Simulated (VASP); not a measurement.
# Cd2TeSe in VASP: a PBE single point

What does VASP give for Cd2TeSe, database structure, the cell held fixed? Runs: PBE. The results are then set beside those of the unnamed code for the same cell.

Program: VASP 6.6.1. PAW datasets, plane waves. (Simulation; spin polarisation is off.)

## Step 1: Starting point

The cell comes from an earlier relaxation with r2SCAN in another program, then strained, with the atoms relaxed again.

The symmetry is P3m1 (No. 156, trigonal); a = 4.487 Å, c = 7.339 Å in the conventional setting, 32.00 Å³ an atom. Near Cd stand 1 Se at 2.66 Å and 3 Te at 2.80 Å; near Cd stand 3 Se at 2.71 Å and 1 Te at 2.84 Å; near Te stand 4 Cd at 2.80–2.84 Å; near Se stand 4 Cd at 2.66–2.71 Å.

Coordinates:

```cif
data_structure
_symmetry_space_group_name_H-M 'P3m1'
_symmetry_Int_Tables_number 156
_cell_length_a 4.4874
_cell_length_b 4.4874
_cell_length_c 7.3392
_cell_angle_alpha 90.000
_cell_angle_beta 90.000
_cell_angle_gamma 120.000
_cell_volume 127.99
loop_
_atom_site_label
_atom_site_type_symbol
_atom_site_symmetry_multiplicity
_atom_site_Wyckoff_symbol
_atom_site_fract_x
_atom_site_fract_y
_atom_site_fract_z
_atom_site_occupancy
Cd1 Cd 1 c 0.66667 0.33333 0.48355 1
Cd2 Cd 1 a 0.00000 0.00000 0.01510 1
Te1 Te 1 a 0.00000 0.00000 0.62780 1
Se1 Se 1 c 0.66667 0.33333 0.12155 1
```

## Step 2: Single point with PBE

The input, INCAR:

```
ENCUT = 520.000000
SIGMA = 0.020000
EDIFF = 1.00e-07
GGA = PE
PREC = Accurate
IBRION = -1
ISIF = 2
ISMEAR = -1
NBANDS = 26
NELM = 120
NSW = 0
LASPH = .TRUE.
LCHARG = .FALSE.
LWAVE = .FALSE.
LREAL = .FALSE.
```

The input, KPOINTS:

```
KPOINTS created by Atomic Simulation Environment
0
Gamma
6 6 4
0 0 0
```

The input, KPOINTS_OPT:

```
special points
6
Reciprocal
0.0000000000 0.0000000000 0.0000000000 1
0.5000000000 0.0000000000 0.0000000000 1
0.3333333333 0.3333333333 0.0000000000 1
0.0000000000 0.0000000000 0.5000000000 1
0.5000000000 0.0000000000 0.5000000000 1
0.3333333333 0.3333333333 0.5000000000 1
```

The input, POSCAR:

```
Cd Te Se
 1.0000000000000000
     4.4874137522517978    0.0000000000285812    0.0000000000000000
    -2.2437068761506507    3.8862143067274153    0.0000000000000000
     0.0000000000000000    0.0000000000000000    7.3391998897064710
 Cd  Te  Se
   2   1   1
Cartesian
  2.2437068761176482  1.2954047689281925  3.5488832691123888
 -0.0000000000000002 -0.0000000000000000  0.1108494085115987
 -0.0000000000000002 -0.0000000000000000  4.6075225069112253
  2.2437068761176482  1.2954047689281925  0.8920736170183526
```

Potentials: the recommended PBE PAW datasets, 36 valence electrons in the neutral cell.

Started as:

```
mpirun -np 1 vasp_std
```

Standard output, without the iteration lines:

```text
POSCAR found type information on POSCAR CdTeSe
 POSCAR found :  3 types and       4 ions
 LDA part: xc-table for (Slater+PW92), standard interpolation
 POSCAR, INCAR and KPOINTS ok, starting setup
 FFT: planning ... GRIDC
 FFT: planning ... GRID_SOFT
 FFT: planning ... GRID
 WAVECAR not read
 entering main loop
 Start KPOINTS_OPT (optional k-point list driver)
k-point batch [1-6\6]
```

OSZICAR:

```text
N       E                     dE             d eps       ncg     rms          rms(c)
DAV:   1     0.227802343346E+03    0.22780E+03   -0.16473E+04  1248   0.122E+03
DAV:   2     0.130512762230E+01   -0.22650E+03   -0.21909E+03  1354   0.295E+02
DAV:   3    -0.107113501074E+02   -0.12016E+02   -0.11935E+02  1486   0.677E+01
DAV:   4    -0.108414337939E+02   -0.13008E+00   -0.13000E+00  1530   0.640E+00
DAV:   5    -0.108426546308E+02   -0.12208E-02   -0.12208E-02  1464   0.572E-01    0.781E+00
DAV:   6    -0.102403031059E+02    0.60235E+00   -0.10890E+00  1364   0.988E+00    0.632E+00
DAV:   7    -0.102105271479E+02    0.29776E-01   -0.43390E-01  1312   0.334E+00    0.239E+00
DAV:   8    -0.102095501339E+02    0.97701E-03   -0.42535E-02  1358   0.201E+00    0.509E-01
DAV:   9    -0.102100793630E+02   -0.52923E-03   -0.70736E-03  1378   0.833E-01    0.170E-01
DAV:  10    -0.102101753100E+02   -0.95947E-04   -0.71630E-04  1318   0.266E-01    0.972E-02
DAV:  11    -0.102102644185E+02   -0.89109E-04   -0.19948E-04  1372   0.901E-02    0.244E-02
DAV:  12    -0.102102583414E+02    0.60771E-05   -0.46325E-05  1428   0.536E-02    0.115E-02
DAV:  13    -0.102102659867E+02   -0.76453E-05   -0.14646E-05  1286   0.301E-02    0.476E-03
DAV:  14    -0.102102665235E+02   -0.53674E-06   -0.11458E-06  1516   0.691E-03    0.353E-03
DAV:  15    -0.102102666914E+02   -0.16798E-06   -0.58426E-07  1250   0.558E-03    0.737E-04
DAV:  16    -0.102102666718E+02    0.19616E-07   -0.10267E-07  1114   0.224E-03
   1 F= -.10210267E+02 E0= -.10210253E+02  d E =-.276427E-04
       N       E                     dE             ncg
DAV:   1     0.175762422677E+04   -0.43812E+04      312
DAV:   2     0.404326855268E+03   -0.13533E+04      358
DAV:   3     0.339941385308E+03   -0.64385E+02      362
DAV:   4     0.339281753580E+03   -0.65963E+00      394
DAV:   5     0.339275153797E+03   -0.65998E-02      378
DAV:   6     0.339275045752E+03   -0.10804E-03      392
DAV:   7     0.339275043069E+03   -0.26832E-05      386
DAV:   8     0.339275042986E+03   -0.83353E-07      310
```

The lines after F= are the extra pass for the points of KPOINTS_OPT, at fixed density; their E is not a total energy.

From OUTCAR:

```text
k-points           NKPTS =     24   k-points in BZ     NKDIM =     24   number of bands    NBANDS=     26

   NELECT =      36.0000    total number of electrons

   dimension x,y,z NGX =    36 NGY =   36 NGZ =   56
   dimension x,y,z NGXF=    72 NGYF=   72 NGZF=  112

  energy-cutoff  :      520.00
  volume of cell :      127.99
      direct lattice vectors                 reciprocal lattice vectors
     4.487413752  0.000000000  0.000000000     0.222845509  0.128659914  0.000000000
    -2.243706876  3.886214307  0.000000000    -0.000000000  0.257319829  0.000000000
     0.000000000  0.000000000  7.339199890     0.000000000  0.000000000  0.136254635

 k-points in reciprocal lattice and weights: KPOINTS created by Atomic Simulation Env
   0.00000000  0.00000000  0.00000000       0.007
   0.16666667 -0.00000000  0.00000000       0.042
   0.33333333 -0.00000000  0.00000000       0.042
   0.50000000 -0.00000000  0.00000000       0.021
   0.16666667  0.16666667  0.00000000       0.042
   0.33333333  0.16666667  0.00000000       0.083
   0.33333333  0.33333333  0.00000000       0.014
   0.00000000  0.00000000  0.25000000       0.014
[... 16 more k-points ...]

 E-fermi :   1.7902

 k-point     1 :       0.0000    0.0000    0.0000
  band No.  band energies     occupation
      1     -10.9617      2.00000
      2      -9.2036      2.00000
      3      -6.6023      2.00000
      4      -6.6023      2.00000
      5      -6.5689      2.00000
      6      -6.4578      2.00000
      7      -6.4578      2.00000
      8      -6.3506      2.00000
      9      -6.3506      2.00000
     10      -6.2256      2.00000
     11      -6.2256      2.00000
     12      -5.9928      2.00000
     13      -2.7791      2.00000
     14       0.5374      2.00000
     15       0.5374      2.00000
     16       1.3497      2.00000
     17       1.6786      1.99248
     18       1.6786      1.99248
     19       1.8868      0.01580
     20       3.6279      0.00000
     21       6.6341      0.00000
     22       6.6341      0.00000
     23       6.9088      0.00000
     24       7.7737      0.00000
     25       7.7737      0.00000
     26       9.0469      0.00000

 k-point     2 :       0.1667   -0.0000    0.0000
  band No.  band energies     occupation
      1     -10.9115      2.00000
      2      -9.1368      2.00000
      3      -6.5763      2.00000
      4      -6.5684      2.00000
      5      -6.5356      2.00000
      6      -6.4357      2.00000
      7      -6.4218      2.00000
      8      -6.3560      2.00000
      9      -6.3472      2.00000
     10      -6.2425      2.00000
     11      -6.2232      2.00000
     12      -5.9430      2.00000
     13      -2.6407      2.00000
     14      -0.4853      2.00000
     15       0.2651      2.00000
     16       0.2683      2.00000
     17       1.1706      2.00000
     18       1.4498      2.00000
     19       3.0991      0.00000
     20       4.5198      0.00000
     21       6.1686      0.00000
     22       6.9797      0.00000
     23       7.0410      0.00000
     24       7.6833      0.00000
     25       8.4022      0.00000
     26       8.4129      0.00000

 k-point     3 :       0.3333   -0.0000    0.0000
  band No.  band energies     occupation
      1     -10.8104      2.00000
      2      -9.0025      2.00000
      3      -6.5319      2.00000
      4      -6.5314      2.00000
      5      -6.4412      2.00000
      6      -6.3953      2.00000
      7      -6.3802      2.00000
      8      -6.3287      2.00000
      9      -6.2978      2.00000
     10      -6.2189      2.00000
     11      -6.2140      2.00000
     12      -5.8371      2.00000
     13      -2.5167      2.00000
     14      -1.5588      2.00000
     15      -1.0498      2.00000
     16      -0.1942      2.00000
     17       0.6085      2.00000
     18       1.0435      2.00000
     19       3.9847      0.00000
     20       4.5656      0.00000
     21       6.1477      0.00000
     22       6.8187      0.00000
     23       7.2566      0.00000
     24       8.4059      0.00000
     25       8.6480      0.00000
     26       9.3546      0.00000

 k-point     4 :       0.5000   -0.0000    0.0000
  band No.  band energies     occupation
      1     -10.7596      2.00000
      2      -8.9358      2.00000
      3      -6.5188      2.00000
      4      -6.5156      2.00000
      5      -6.4177      2.00000
      6      -6.3761      2.00000
      7      -6.3645      2.00000
      8      -6.3138      2.00000
      9      -6.2976      2.00000
     10      -6.2057      2.00000
     11      -6.0410      2.00000
     12      -5.8169      2.00000
     13      -2.6718      2.00000
     14      -2.1183      2.00000
     15      -1.0981      2.00000
     16      -0.3998      2.00000
     17       0.1548      2.00000
     18       0.8601      2.00000
     19       4.1410      0.00000
     20       4.4678      0.00000
     21       5.8640      0.00000
     22       7.2084      0.00000
     23       7.2305      0.00000
     24       8.3220      0.00000
     25       8.8864      0.00000
     26      10.4036      0.00000

 k-point     5 :       0.1667    0.1667    0.0000
  band No.  band energies     occupation
      1     -10.8358      2.00000
      2      -9.0362      2.00000
      3      -6.5514      2.00000
      4      -6.5255      2.00000
      5      -6.4673      2.00000
      6      -6.4097      2.00000
      7      -6.3787      2.00000
      8      -6.3380      2.00000
      9      -6.3080      2.00000
     10      -6.2593      2.00000
     11      -6.2136      2.00000
     12      -5.8599      2.00000
     13      -2.4870      2.00000
     14      -1.2302      2.00000
     15      -0.7827      2.00000
     16      -0.2479      2.00000
     17       0.7643      2.00000
     18       0.9237      2.00000
     19       4.0641      0.00000
     20       5.2531      0.00000
     21       6.1093      0.00000
     22       6.4166      0.00000
     23       7.4004      0.00000
     24       7.5493      0.00000
     25       8.6469      0.00000
     26       8.8944      0.00000

 k-point     6 :       0.3333    0.1667    0.0000
  band No.  band energies     occupation
      1     -10.7602      2.00000
      2      -8.9368      2.00000
      3      -6.5271      2.00000
      4      -6.5013      2.00000
      5      -6.4197      2.00000
      6      -6.3874      2.00000
      7      -6.3600      2.00000
      8      -6.3226      2.00000
      9      -6.2792      2.00000
     10      -6.2234      2.00000
     11      -6.0687      2.00000
     12      -5.7816      2.00000
     13      -2.5371      2.00000
     14      -1.9768      2.00000
     15      -1.0826      2.00000
     16      -0.7354      2.00000
     17       0.1914      2.00000
     18       0.3832      2.00000
     19       4.7697      0.00000
     20       5.3039      0.00000
     21       5.7432      0.00000
     22       7.0149      0.00000
     23       7.2649      0.00000
     24       8.4661      0.00000
     25       8.9321      0.00000
     26       9.1888      0.00000

 k-point     7 :       0.3333    0.3333    0.0000
  band No.  band energies     occupation
      1     -10.7356      2.00000
      2      -8.9050      2.00000
      3      -6.5291      2.00000
      4      -6.4744      2.00000
      5      -6.4172      2.00000
      6      -6.3895      2.00000
      7      -6.3486      2.00000
      8      -6.3243      2.00000
      9      -6.2607      2.00000
     10      -6.2385      2.00000
     11      -5.9671      2.00000
     12      -5.7473      2.00000
     13      -2.3417      2.00000
     14      -2.2417      2.00000
     15      -1.4548      2.00000
     16      -0.4830      2.00000
     17      -0.2370      2.00000
     18      -0.1370      2.00000
     19       5.2620      0.00000
     20       5.5327      0.00000
     21       5.9268      0.00000
     22       7.8911      0.00000
     23       8.1445      0.00000
     24       8.1889      0.00000
     25       8.4447      0.00000
     26       8.8024      0.00000

 k-point     8 :       0.0000    0.0000    0.2500
  band No.  band energies     occupation
      1     -10.9529      2.00000
      2      -9.2086      2.00000
      3      -6.6010      2.00000
      4      -6.6010      2.00000
      5      -6.5331      2.00000
      6      -6.4636      2.00000
      7      -6.4636      2.00000
      8      -6.3458      2.00000
      9      -6.3458      2.00000
     10      -6.2265      2.00000
     11      -6.2265      2.00000
     12      -6.1428      2.00000
     13      -2.3115      2.00000
     14       0.1717      2.00000
     15       0.5906      2.00000
     16       0.5906      2.00000
     17       1.6048      1.99981
     18       1.6048      1.99981
     19       2.7818      0.00000
     20       3.8650      0.00000
     21       6.5070      0.00000
     22       6.7319      0.00000
     23       6.7319      0.00000
     24       7.5124      0.00000
     25       7.5124      0.00000
     26       8.3210      0.00000

[... the tables of k-points 9 to 24 left out ...]

  Total        1.1138504      1.1138504      1.1426154      0.0000000      0.0000000      0.0000000
  in kB       13.9433100     13.9433100     14.3033930      0.0000000      0.0000000      0.0000000
  external PRESSURE =      14.0633377 kB  Pullay stress =       0.0000000 kB

 POSITION                                       TOTAL-FORCE (eV/Angst)
 -----------------------------------------------------------------------------------
      2.24371      1.29540      3.54888        -0.000000      0.000000      0.020464
      0.00000      0.00000      0.11085         0.000000      0.000000     -0.021775
      0.00000      0.00000      4.60752        -0.000000      0.000000      0.019275
      2.24371      1.29540      0.89207         0.000000     -0.000000     -0.017965
 -----------------------------------------------------------------------------------
    total drift:                                0.000000      0.000000     -0.000333

  FREE ENERGIE OF THE ION-ELECTRON SYSTEM (eV)
  ---------------------------------------------------
  free  energy   TOTEN  =       -10.2102666718 eV

  energy  without entropy=      -10.2102390291  energy(sigma->0) =      -10.21025285
```

Hardware: 1 MPI rank of Intel Xeon Platinum 8488C, shared host.

The levels at the points of KPOINTS_OPT are read from vasprun.xml.

Levels at the named points, in eV from the top of band v (v: the last filled band by count, c: the next):

```
point    v−1      v     c   c+1
    Γ   0.00   0.00  0.21  1.95
    M  -1.52  -0.82  2.46  2.79
    K  -1.92  -1.82  3.58  3.85
    A  -0.16  -0.16  1.49  2.47
    L  -1.38  -1.14  2.19  2.49
    H  -1.48  -1.11  2.91  3.16
```

Gap with PBE: 0.21 eV, direct (Γ). The pressure is 1.41 GPa, and the largest force is 0.022 eV/Å, on atom 2 (Cd).

## Step 3: Results

```
level  gap (eV)  pressure (GPa)  unnamed: gap (eV)  unnamed: pressure (GPa)
  PBE      0.21            1.41              0.21                    1.22
```

What this shows: Spin-orbit coupling is left out, though the cell holds Te (Z = 52); in an element this heavy it can shift bands and gaps by tenths of an eV. The two programs agree on the gap within 0.01 eV. Each program uses its own PAW datasets and cutoff. VASP's cell holds 36 valence electrons and the unnamed code's 72.

Run time: the PBE single point behind this (4 atoms in its input) took 1.7 min on one MPI rank of Intel Xeon Platinum 8488C. The machine was shared, so the time is rough.
